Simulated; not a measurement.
A run of the program is set up as follows.

File input.yaml:

```yaml
crystal:
  lattice:
    - [2.671606, 0.0, 0.0]
    - [0.0, 2.671606, 0.0]
    - [0.0, 0.0, 2.131882]
  atoms:
    - { symbol: O, position: [0.5, 0.5, 0.5] }
    - { symbol: Li, position: [0.0, 0.0, 0.0] }
hamiltonian:
  xc: lda
  pseudopotentials: { kind: paw }
kpoints:
  mp_grid: { grid: [10, 10, 12] }
  band_path:
    path:
      - [[0.0, 0.0, 0.0], [0.0, 0.5, 0.0], [0.5, 0.5, 0.0], [0.0, 0.0, 0.0], [0.0, 0.0, 0.5], [0.0, 0.5, 0.5], [0.5, 0.5, 0.5], [0.0, 0.0, 0.5]]
      - [[0.0, 0.5, 0.0], [0.0, 0.5, 0.5]]
      - [[0.5, 0.5, 0.0], [0.5, 0.5, 0.5]]
    npoints: 14
scf:
  occupations: { method: fermi_dirac, width: 0.05 }
  n_extra_bands: 6
output:
  forces: true
  stress: true
  eigenvalues: true
  fatbands: false
  write_density: true
  write_potential: true
  elf: true
  volumetric_format: npy
```

Potentials or basis: built-in PAW.

Command:

```sh
$ dft run input.yaml --threads 2 --pin off --max-ram 5632MiB --backend cpu --events-out ev --progress --plain --runs-dir out
```

What does it give for the band gap on the k mesh?

None (metal or under the smearing width).

Estimate the pressure.

-10.9 GPa.

Stress tensor (GPa, compression positive):
```
 -9.10   0.00   0.00
  0.00  -9.10   0.00
  0.00   0.00 -14.59
```

Caveat: the pressure holds a Pulay correction of +1.1 GPa for the finite cutoff; an odd number of electrons without spin polarisation forces a metal; a magnetic or distorted state may lie lower; the PAW data sets come from PBE, with cores solved anew for the run's functional, which leaves a small shift of forces and pressure.
